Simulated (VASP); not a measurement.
# BaO: single point with LDA

BaO:

```
Ba O
1.0
     4.36116    0.00000    0.00000
    -2.18058    3.77687    0.00000
     0.00000    0.00000    6.60558
Ba O
2 2
Cartesian
  2.1806 1.2590 3.2365
  0.0000 2.5179 6.5393
  2.1806 1.2590 5.8461
  0.0000 2.5179 2.5434
```

The cell comes from a database or a generator and needn't be the stable form of this composition.

| Property | Result |
| --- | --- |
| Program | VASP 6.6.1 |
| Task | single point |
| Functional | LDA |
| Potentials or basis | VASP PAW LDA potentials, release 64 (Ba_sv, O) |
| Cutoff | 520 eV |
| k mesh | 9 × 9 × 4 |
| Occupations | gaussian, width 0.05 eV |
| Spin | no spin polarisation |

| Quantity | Value |
| --- | --- |
| Pressure | -3.9 GPa |
| Largest force | 0.015 eV/Å |
| Band gap on the k mesh | 1.90 eV, indirect (least direct gap 2.32 eV) |

Forces in eV/Å, atoms in the order of the input:
```
Ba   0.000  0.000  0.015
Ba   0.000  0.000  0.015
O    0.000  0.000 -0.015
O    0.000  0.000 -0.015
```

Levels at points of the mesh, in eV from the valence-band top:
| k point | band 14 | band 15 | band 16 | band 17 | band 18 | band 19 |
| --- | --- | --- | --- | --- | --- | --- |
| (0.00, 0.00, 0.00) | -0.91 | -0.91 | -0.42 | 1.90 | 4.47 | 5.08 |
| (0.00, 0.00, 0.50) | -1.14 | -1.12 | -1.12 | 3.35 | 3.35 | 6.15 |

It took 66 s on 1 thread of Intel(R) Xeon(R) Platinum 8488C (Sapphire Rapids) (shared host), peak memory 0.23 GiB.

Caveat: spin-orbit coupling is left out, which moves the levels of the heavy elements; an odd mesh through Γ misses points on the zone boundary, where band edges often lie.
